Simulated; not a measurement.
The elements of this relaxed trial crystal are hidden behind letters.

```
lattice vectors (Å)
   3.0197    0.0000    0.0000
   0.0000    3.0197    0.0000
   0.0000    0.0000    5.3083
fractional positions
X 0.0000 0.0000 0.5000
Z 0.5000 0.5000 0.7641
Z 0.5000 0.5000 0.2359
Z 0.0000 0.0000 0.0000
```

The calculation used DFT PBE, scalar-relativistic, plane waves, PAW. Plane waves to 420 eV, a 16×16×10 mesh through Γ for the 4-atom cell and 0.10 eV Gaussian smearing; collinear spin.

| Item | Value |
| --- | --- |
| Space group | P4/mmm (No. 123) |
| Conventional cell | a = 3.020 Å, c = 5.308 Å |
| Volume per atom | 12.10 Å³ |
| Density | 7.71 g/cm³ |
| Formation energy | −0.13 eV/atom |
| Gap on the 16×16×10 mesh of the 4-atom cell | 0 eV (a metal) |
| Net moment per atom | 0.88 μB |

Energies are uncorrected and count from the elements' standard states at the same level.

Task: X is a d-block element of period 4 and Z is a d-block element of period 4. Which elements are they?

Result: X = Ti, Z = Co, so the formula is TiCo3. Density times volume gives a mean mass of 7.71 × 12.10/1.6605 = 56.2 u per atom, and this set has 56.2 u. Among the elements that the hints allow, noble gases aside, only these give it. Around Ti lie 10 Co at 2.55–2.65 Å and 4 Ti at 3.02 Å; Co on a site of symmetry 4mm is surrounded by 5 Co at 2.48–2.50 Å, 4 Ti at 2.55 Å, 1 Co at 2.80 Å and 4 Co at 3.02 Å; Co on a site of symmetry 4/mmm is surrounded by 8 Co at 2.48 Å, 2 Ti at 2.65 Å and 4 Co at 3.02 Å.

Another magnetic order may lie lower. Symmetry constrained the relaxation, so the result can be a saddle point. Another cell of TiCo3 relaxed alike, in Pm-3m (a cell as deposited in COD), lies 126 meV/atom lower, so this cell isn't the stable form at this level.

Wall-clock times with 4 atoms in the input, where recorded: PBE single point, 11 s; PBE cell relaxation (3 runs), 94 s to 4.5 min each. They ran on one thread of Intel Xeon Platinum 8488C (Sapphire Rapids). Launch command: `dft run input.yaml --threads 1 --pin off --max-ram 2560MiB --backend cpu --events-out ev --progress --plain --runs-dir out`. This isn't a like-for-like benchmark. The hosts were shared with other jobs. The program was a development build.
